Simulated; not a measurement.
SiO₂: stiffness from a series of strains

```xyz
6
Lattice="4.1801 0.0000 0.0000 0.0000 4.1801 0.0000 0.0000 0.0000 2.6678" Properties=species:S:1:pos:R:3 pbc="T T T"
Si    0.0000    0.0000    0.0000
Si    2.0901    2.0901    1.3339
O     1.2820    1.2820    0.0000
O     0.8080    3.3721    1.3339
O     2.8981    2.8981    0.0000
O     3.3721    0.8080    1.3339
```

Atom numbers follow the list: Si1, Si2, O3, O4, O5, O6.

The cell comes from COD entry 9001276, which wasn't checked; take it as a given geometry.

Method: DFT, PBE, all-electron LAPW, scalar-relativistic.

Settings: a Γ-centred 6×6×9 k mesh, Fermi–Dirac smearing of 0.03 eV, basis error target 1 meV/atom, no spin polarisation.

The strain is applied along the Cartesian axes of the cell as listed (the other components stay zero). Fractional coordinates are held (clamped ions).

σ is the change of stress from the unstrained cell, whose pressure is 10.82 GPa (positive in compression); in σ tension is positive, so slopes are stress–strain coefficients at that pressure.

Only quantities that a quadratic follows smoothly over the whole series are listed; rougher ones are left out.

```csv
εzz,σzz (GPa),σxx (GPa)
-0.0300,-25.30,-6.80
-0.0100,-7.86,-2.15
0.0000,0.00,0.00
0.0100,7.33,2.05
0.0200,14.15,4.01
0.0300,20.50,5.87
```

Q: Fit the series and read off the stiffness at zero strain.

A: Least-squares fits y = p0 + p1 x + p2 x² to the rows give σzz (GPa): p1 = 763, p2 = -2700; σxx (GPa): p1 = 211, p2 = -520. So C33 = 763 GPa and C13 = 211 GPa, for these axes.

Q: One run, at εzz = -0.0200, is withheld. Predict its row.

A: The fits give -16.33, -4.43; the run gave -16.28, -4.42.

Cost: 7 timed runs behind this (inputs of 6 atoms) took 21 to 40 s of wall time each (median 32 s), on 2 threads of Arm Neoverse V1 or Intel Xeon Platinum 8488C (Sapphire Rapids), where recorded. Launch command: `dft run input.yaml --threads 2 --pin off --max-ram 6144MiB --backend cpu --events-out ev --progress --plain --runs-dir out`. Some hosts were shared, and the program was a development build.
